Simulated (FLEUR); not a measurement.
# Cu2O (Cuprite) (Pn-3m) in FLEUR: a series of runs, part 2 of 2

FLEUR MaX-R8.1 (later development tree).

### 3 Equation of state, SCAN, 12.11 Å³/atom (volume scaled by 0.94)

Changes to inp.xml since step 2:

```diff
@@ -6,3 +6,3 @@
    <calculationSetup>
-      <cutoffs Kmax="5.36" Gmax="16.6" GmaxXC="16.6" numbands="0"/>
+      <cutoffs Kmax="5.54" Gmax="17.2" GmaxXC="17.2" numbands="0"/>
       <scfLoop itmax="60" minDistance="0.00001" maxIterBroyd="15" imix="Anderson" alpha="0.05" precondParam="0.0" spinf="2.0" sdNocoIR="T"/>
@@ -27,3 +27,3 @@
       <xi:include xmlns:xi="http://www.w3.org/2001/XInclude" href="sym.xml"> </xi:include>
-      <bulkLattice scale="1.0">
+      <bulkLattice scale="0.9795861087">
          <bravaisMatrix>
@@ -37,3 +37,3 @@
       <species name="Copper (Cu)" element="Cu" atomicNumber="29">
-         <mtSphere radius="1.83" gridPoints="605" logIncrement="0.02"/>
+         <mtSphere radius="1.77" gridPoints="605" logIncrement="0.02"/>
          <atomicCutoffs lmax="8" lnonsphr="6"/>
@@ -52,3 +52,3 @@
       <species name="Oxygen (O)" element="O" atomicNumber="8">
-         <mtSphere radius="1.4" gridPoints="463" logIncrement="0.023"/>
+         <mtSphere radius="1.36" gridPoints="463" logIncrement="0.023"/>
          <atomicCutoffs lmax="8" lnonsphr="6"/>
```

Potentials or basis: all-electron, FLAPW.

Command:

```console
$ inpgen -f crystal.txt -profile fastHighL
$ # inp.xml edited to the form shown
$ fleur_MPI
```

It took 9.1 min on 1 thread of Arm Neoverse V2, shared host; peak memory 0.16 GiB.

It converged, with:

| Quantity | Value |
| --- | --- |
| Free energy | -184274.0272 eV |
| Band gap on the k mesh | 0.94 eV, direct |
| Valence electrons inside the program's atomic spheres | Cu 16.83; O 4.42 (radii Cu 1.77, O 1.36 bohr) |

Caveat: the meta-GGA is that of a development version, with a GGA for the radial functions and cores and without core tails.

### 4 Equation of state, SCAN, 12.37 Å³/atom (volume scaled by 0.96)

Changes to inp.xml since step 3:

```diff
@@ -27,3 +27,3 @@
       <xi:include xmlns:xi="http://www.w3.org/2001/XInclude" href="sym.xml"> </xi:include>
-      <bulkLattice scale="0.9795861087">
+      <bulkLattice scale="0.9864848297">
          <bravaisMatrix>
```

Command:

```console
$ inpgen -f crystal.txt -profile fastHighL
$ # inp.xml edited to the form shown
$ fleur_MPI
```

Run time: 8.7 min. Hardware: 1 thread of Arm Neoverse V2, shared host; peak memory 0.17 GiB.

The run converged. Its results:

```
Free energy                                           : -184274.0727 eV
Band gap on the k mesh                                : 0.89 eV, direct
Valence electrons inside the program's atomic spheres : Cu 16.82; O 4.41 (radii Cu 1.77, O 1.36 bohr)
```

Caveat: the meta-GGA is that of a development version, with a GGA for the radial functions and cores and without core tails.

### 5 Equation of state, SCAN, 12.88 Å³/atom

Changes to inp.xml since step 4:

```diff
@@ -27,3 +27,3 @@
       <xi:include xmlns:xi="http://www.w3.org/2001/XInclude" href="sym.xml"> </xi:include>
-      <bulkLattice scale="0.9864848297">
+      <bulkLattice scale="1.0000000000">
          <bravaisMatrix>
```

Command:

```console
$ inpgen -f crystal.txt -profile fastHighL
$ # inp.xml edited to the form shown
$ fleur_MPI
```

Wall time 9.7 min (1 thread of Arm Neoverse V2, shared host); peak memory 0.17 GiB.

Results (log left out):

```yaml
Free_energy: -184274.0808 eV
Band_gap_on_the_k_mesh: 0.79 eV, direct
Valence_electrons_inside_the_program's_atomic_spheres: Cu 16.81; O 4.38 (radii Cu 1.77, O 1.36 bohr)
```

Caveat: the meta-GGA is that of a development version, with a GGA for the radial functions and cores and without core tails.

### 6 Equation of state, SCAN, 13.40 Å³/atom (volume scaled by 1.04)

Changes to inp.xml since step 5:

```diff
@@ -27,3 +27,3 @@
       <xi:include xmlns:xi="http://www.w3.org/2001/XInclude" href="sym.xml"> </xi:include>
-      <bulkLattice scale="1.0000000000">
+      <bulkLattice scale="1.0131594038">
          <bravaisMatrix>
```

Potentials or basis: all-electron, FLAPW.

Command:

```console
$ inpgen -f crystal.txt -profile fastHighL
$ # inp.xml edited to the form shown
$ fleur_MPI
```

Run time: 11 min. Hardware: 1 thread of Arm Neoverse V2, shared host; peak memory 0.19 GiB.

Results (log left out):

| Quantity | Value |
| --- | --- |
| Free energy | -184273.9951 eV |
| Band gap on the k mesh | 0.71 eV, direct |
| Valence electrons inside the program's atomic spheres | Cu 16.80; O 4.36 (radii Cu 1.77, O 1.36 bohr) |

Caveat: the meta-GGA is that of a development version, with a GGA for the radial functions and cores and without core tails.

### 7 Equation of state, SCAN, 13.66 Å³/atom (volume scaled by 1.06)

Changes to inp.xml since step 6:

```diff
@@ -27,3 +27,3 @@
       <xi:include xmlns:xi="http://www.w3.org/2001/XInclude" href="sym.xml"> </xi:include>
-      <bulkLattice scale="1.0131594038">
+      <bulkLattice scale="1.0196128224">
          <bravaisMatrix>
```

Command:

```console
$ inpgen -f crystal.txt -profile fastHighL
$ # inp.xml edited to the form shown
$ fleur_MPI
```

Wall time 13 min (1 thread of Arm Neoverse V2, shared host); peak memory 0.19 GiB.

The run converged. Its results:

```yaml
Free_energy: -184273.9232 eV
Band_gap_on_the_k_mesh: 0.67 eV, direct
Valence_electrons_inside_the_program's_atomic_spheres: Cu 16.80; O 4.36 (radii Cu 1.77, O 1.36 bohr)
```

Caveat: the meta-GGA is that of a development version, with a GGA for the radial functions and cores and without core tails.

### 8 Equation of state, SCAN

Potentials or basis: all-electron, FLAPW.

No new run: the results of the series are fitted here.

What came out:

```yaml
Equilibrium_volume: 12.66 Å³/atom
Bulk_modulus: 130 GPa
```

Energy against volume, from the lowest point:
```csv
volume (Å³/atom),energy (meV/atom)
12.112,8.94
12.369,1.36
12.885,0.00
13.400,14.28
13.658,26.27
```

Caveat: the meta-GGA is that of a development version, with a GGA for the radial functions and cores and without core tails; the run has no spin polarisation.

### 9 Comparison with measurements

Step 2. A measured gap of Cu2O is 2.17 eV (direct; quoted in “Importance of surface oxygen vacancies for ultrafast hot carrier relaxation and transport in Cu2O”, 2021, arxiv:2103.03167); the calculated 0.79 eV misses it by -1.38 eV. So large a miss can be the level of theory's own, or it may mean another phase, state or a wrong row. The value is that of SCAN, without temperature or zero-point motion.

Step 8. Against the measured bulk modulus of Cu2O, 112 GPa (quoted in “Phonons, Nature of Bonding and Their Relation to Anomalous Thermal Expansion Behavior of M2O (M=Au, Ag, Cu)”, 2013, arxiv:1311.4701), the calculated 130 GPa is off by +15.7 %. The fit is for a static lattice scaled at fixed shape and fixed fractional positions.
